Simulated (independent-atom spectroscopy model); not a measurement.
LaFeO₃: X-ray fluorescence

Material: LaFeO₃, density 6.848 g/cm³ (from a cell in the Crystallography Open Database). Calculated with the Sherman equation for a thick sample under monochromatic light: primary fluorescence only, ideal detector. Only a fixed set of main lines is modelled (Kα, Kβ; from Sc Lℓ, Lη, Lα, Lβ1-4,6,15, Lγ1-3; from Gd Mα and Mβ, which are rough), and Siegbahn partners within 80 eV are merged at their weighted mean. Lines under 1 keV or 0.3 % are left out.

Conditions: 22.163 keV photons, incidence 90°, take-off 30° from the surface.

| energy (keV) | assignment | relative intensity | depth (μm) |
| --- | --- | --- | --- |
| 4.121 | La Lℓ | 1.8 | 2.3 |
| 4.529 | La Lη | 0.94 | 2.9 |
| 4.649 | La Lα1,2 | 60.9 | 3.1 |
| 5.042 | La Lβ1 | 44.4 | 3.8 |
| 5.062 | La Lβ4 | 11.5 | 3.8 |
| 5.143 | La Lβ3 | 18.4 | 3.9 |
| 5.212 | La Lβ6 | 0.72 | 4.1 |
| 5.384 | La Lβ2,15 | 14.3 | 4.4 |
| 5.792 | La Lγ1 | 4.4 | 2.2 |
| 6.069 | La Lγ2,3 | 3.4 | 1.9 |
| 6.400 | Fe Kα1,2 | 100.0 | 1.9 |
| 7.058 | Fe Kβ1,3 | 17.1 | 2.4 |

The depth is the 1/e sampling depth of each line in this geometry.

Q: How do the shares of the listed intensity compare with the atomic fractions?

A: La: 57.9 % of the intensity, 20.0 % of the atoms; Fe: 42.1 % of the intensity, 20.0 % of the atoms. Excitation, fluorescence yield and absorption in the matrix differ from line to line. No peak is listed for O (not excited, outside the range or under the cut).
